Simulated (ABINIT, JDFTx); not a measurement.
This is a calculation of Mg3Sb2 for JDFTx 1.7.0 (patched build). Atoms were shifted at random by some hundredths of an Å from the given cell, which wasn't relaxed again for these runs. 

Contents of Mg3Sb2.in:

```
lattice \
    8.6587251030    -4.3293625515     0.0000000000 \
    0.0000000000     7.4986759035     0.0000000000 \
    0.0000000000     0.0000000000    13.6891760468
coords-type Lattice
ion Sb     0.6797930000     0.3418750000     0.7606440000 1
ion Sb     0.3351670000     0.6662370000     0.2380850000 1
ion Mg    -0.0036720000     0.0124290000     0.0011490000 1
ion Mg     0.6618000000     0.3271570000     0.3688740000 1
ion Mg     0.3270500000     0.6749260000     0.6319780000 1

ion-species pseudo/Sb.upf
ion-species pseudo/Mg.upf
elec-cutoff 42 336
elec-ex-corr gga-PBEsol
kpoint-folding 7 7 4
elec-smearing Fermi 0.0018374661
elec-n-bands 39
electronic-SCF nIterations 100 energyDiffThreshold 1e-09
electronic-minimize nIterations 30 energyDiffThreshold 1e-7
converge-empty-states yes
forces-output-coords Cartesian

dump-name run.$VAR
dump End Ecomponents EigStats BandEigs Kpoints Forces Stress
```

Potentials or basis: PseudoDojo-SR-PBEsol-0.4.1-standard with smoothed tails.

Command:

```console
$ jdftx -c 1 -i Mg3Sb2.in -o Mg3Sb2.out
```

Q: Translate it to ABINIT 10.8.3 (patched build). Potentials or basis there: PseudoDojo NC SR PBEsol v0.4.1 standard, cutoff 1143 eV.

A: As run (cutoffs and basis follow the program's own potentials, and thresholds, step limits or extra output files can differ):

Contents of run.abi:

```
# Pseudopotentials
pp_dirpath "./"
pseudos "Sb.upf, Mg.upf"

# Structure
acell 3*1.0 Angstrom
rprim
     4.5820000000     0.0000000000     0.0000000000
    -2.2910000000     3.9681284001     0.0000000000
     0.0000000000     0.0000000000     7.2440000000
ntypat 2
znucl 51 12
natom 5
typat 1 1 2 2 2
xcart
     2.3315759010     1.3566038968     5.5101051360
     0.0093862270     2.6437139609     1.7246877400
    -0.0452999430     0.0493198679     0.0083233560
     2.2828509130     1.2982009830     2.6721232560
    -0.0477123660     2.6781930286     4.5780486320 Angstrom
chkprim 0
chksymtnons 0
tolsym 1.0e-6

# Plane-wave basis
ecut 42.0

# k points
kptopt 1
ngkpt 7 7 4
nshiftk 1
shiftk 0.0 0.0 0.0

# Exchange and correlation
ixc -116133

# Bands and occupations
nband 36
occopt 3
tsmear 0.00183747

# SCF cycle
nstep 100
tolvrs 1.0e-10

# Output
iomode 3
prtwf 0
prtden 0
prteig 0
prtebands 0
enunit 2
```

Potentials or basis: PseudoDojo NC SR PBEsol v0.4.1 standard.

The run is started by

```sh
$ mpirun --bind-to none -np 4 abinit run.abi > log 2>&1
```

Both were run:

|  | JDFTx | ABINIT |
| --- | --- | --- |
| Pressure | -0.2 GPa | -0.2 GPa |
| Largest force | 0.740 eV/Å | 0.741 eV/Å |

Pressure is positive in compression.

Wall times with 5 atoms in the input: PBEsol single point in ABINIT, 9.3 min on 4 MPI ranks of Arm Neoverse V1. The hosts were shared with other jobs, which can slow a run.
